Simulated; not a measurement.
## Relaxing NbPd₃

These are results of DFT PBEsol, scalar-relativistic, plane waves, PAW, not measurements. Run with 420 eV cutoff, 16×16×16 k-mesh, Gaussian smearing of 0.10 eV, no spin polarisation.

What was changed: relaxed at 50 GPa.

Other phases may be more stable at this pressure.

Command:

```bash
dft run input.yaml --threads 1 --pin off --max-ram 2560MiB --backend cpu --events-out ev --progress --plain --runs-dir out
```

Input:

```yaml
crystal:
  lattice:
    - [-1.8402079082, 1.8402079082, 3.7783033865]
    - [1.8402079082, -1.8402079082, 3.7783033865]
    - [1.8402079082, 1.8402079082, -3.7783033865]
  atoms:
    - { symbol: Nb, position: [0.0, 0.0, 0.0] }
    - { symbol: Pd, position: [0.75, 0.25, 0.5] }
    - { symbol: Pd, position: [0.25, 0.75, 0.5] }
    - { symbol: Pd, position: [0.5, 0.5, 0.0] }
basis:
  ecutwfc: 420
kpoints:
  mp_grid: { grid: [16, 16, 16] }
hamiltonian:
  xc: pbesol
scf:
  occupations: { method: gaussian, width: 0.1 }
output:
  forces: true
  stress: true
  eigenvalues: true
relax:
  adjacent_minimum: "off"
  f_tol: 0.008
  max_steps: 50
  cell: { stress_tol: 0.08, p_target: 50.0 }
```

F is the free energy. Steps run on the plane waves of an earlier cell, but the last one, and at times one on the way, on a freshly chosen basis, so a repeated geometry can differ a little in energy. The relaxation lowers the enthalpy F + PV at the target pressure, so F itself can rise.

Steps:

```tsv
step	F − F(1) (eV)	largest force component (eV/Å)	V (Å³/atom)	P (GPa)
1	0.0000	0.000	12.795	52.53
2	-0.2012	0.000	12.957	46.85
3	-0.0918	0.000	12.867	49.97
4	-0.0920	0.000	12.867	49.97
```

Relaxed structure:

```yaml
crystal:
  lattice:
    - [-1.84363, 1.84363, 3.78546]
    - [1.84363, -1.84363, 3.78546]
    - [1.84363, 1.84363, -3.78546]
  atoms:
    - { symbol: Nb, position: [0.00000, 0.00000, 0.00000] }
    - { symbol: Pd, position: [0.75000, 0.25000, 0.50000] }
    - { symbol: Pd, position: [0.25000, 0.75000, 0.50000] }
    - { symbol: Pd, position: [0.50000, 0.50000, 0.00000] }
```

It takes space group I4/mmm (No. 139, tetragonal). The conventional cell has a = 3.687 Å, b = 3.687 Å, c = 7.571 Å, α = 90.00°, β = 90.00°, γ = 90.00°. Nb (site symmetry 4/mmm) has 12 Pd at 2.61 to 2.64 Å as nearest neighbours. Around Pd (site symmetry -4m2) lie 8 Pd at 2.61 to 2.64 Å and 4 Nb at 2.64 Å. Around Pd (site symmetry 4/mmm) lie 4 Nb at 2.61 Å and 8 Pd at 2.64 Å.

The run converged. The run took 96 s on 1 thread of Intel(R) Xeon(R) Platinum 8488C (Sapphire Rapids), on a shared host, peak memory 0.82 GiB.